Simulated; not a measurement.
**Compressing GaIr**

Theory: DFT PBE, scalar-relativistic, plane waves, PAW. Settings: 420 eV cutoff, 14×14×14 k-mesh, Gaussian smearing of 0.10 eV, no spin polarisation.

Starting point, cell and atoms relaxed:

```
Ga Ir
1.0
     3.05641    0.00000    0.00000
     0.00000    3.05641    0.00000
     0.00000    0.00000    3.05641
Ga Ir
1 1
Direct
  0.00000 0.00000 0.00000
  0.50000 0.50000 0.50000
```

Cell and atoms are relaxed at each pressure within the symmetry of the start, at zero temperature, so transitions that lower the symmetry aren't seen. The k-mesh given is that at zero pressure and may differ at others. a, b and c are the lengths of the cell vectors above.

Spin–orbit coupling is left out, which can shift energies with elements as heavy as these.

```csv
P (GPa),V (Å³/atom),V/V0,a (Å),b (Å),c (Å)
-3,14.49,1.015,3.071,3.071,3.071
0,14.28,1.000,3.056,3.056,3.056
3,14.09,0.987,3.043,3.043,3.043
8,13.80,0.967,3.022,3.022,3.022
15,13.45,0.942,2.997,2.997,2.997
30,12.84,0.900,2.950,2.950,2.950
60,11.95,0.837,2.881,2.881,2.881
```

Problem. What bulk modulus and pressure derivative fit these points?

Solution. A third-order Birch–Murnaghan fit gives B0 = 219 GPa and B0' = 4.9.

Time and hardware: 7 of the runs behind this (inputs of 2 atoms) took 1.9 to 19 s of wall time each (median 18 s), on 1 to 4 threads of AMD EPYC 9R45 (Zen 5), where recorded. Of these: PBE cell relaxation, 1.9 s on 4 threads. Some hosts were shared, so the times are rough. The program was a development build.
